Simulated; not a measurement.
## TePtSe: computed properties

Theory: DFT PBE+D3(BJ), scalar-relativistic, plane waves, PAW.

Settings: cutoff 420 eV, Γ-centred mesh 12×12×8 on the computed 3-atom cell, Gaussian smearing of 0.10 eV; no spin polarisation.

The structure is relaxed at this level of theory with its symmetry kept. Whether it is the stable form of this composition wasn't checked.

```cif
data_structure
_symmetry_space_group_name_H-M 'P3m1'
_symmetry_Int_Tables_number 156
_cell_length_a 3.9228
_cell_length_b 3.9228
_cell_length_c 4.9111
_cell_angle_alpha 90.000
_cell_angle_beta 90.000
_cell_angle_gamma 120.000
_cell_volume 65.45
loop_
_atom_site_label
_atom_site_type_symbol
_atom_site_symmetry_multiplicity
_atom_site_Wyckoff_symbol
_atom_site_fract_x
_atom_site_fract_y
_atom_site_fract_z
_atom_site_occupancy
Te1 Te 1 a 0.00000 0.00000 0.27352 1
Pt1 Pt 1 b 0.33333 0.66667 0.99069 1
Se1 Se 1 c 0.66667 0.33333 0.73579 1
```

```
Space group                                       : P3m1 (No. 156)
Volume per atom                                   : 21.82 Å³
Kohn–Sham band gap                                : none (metal)
Density of states at the Fermi level              : 0.96 states/eV per cell
Löwdin character within 0.5 eV of the Fermi level : Te 5p 36 %, Pt 5d 27 %, Se 4p 26 %
Bader charges (e)                                 : Te (1 in the cell) 0.44, Pt (1 in the cell) -0.24, Se (1 in the cell) -0.19
```

Spin-orbit coupling is left out, which matters for the bands of heavy elements.

The PBE+D3(BJ) single point behind this (3 atoms in its input) took 94 s of wall time on one thread (processor not recorded). The program was a development build.
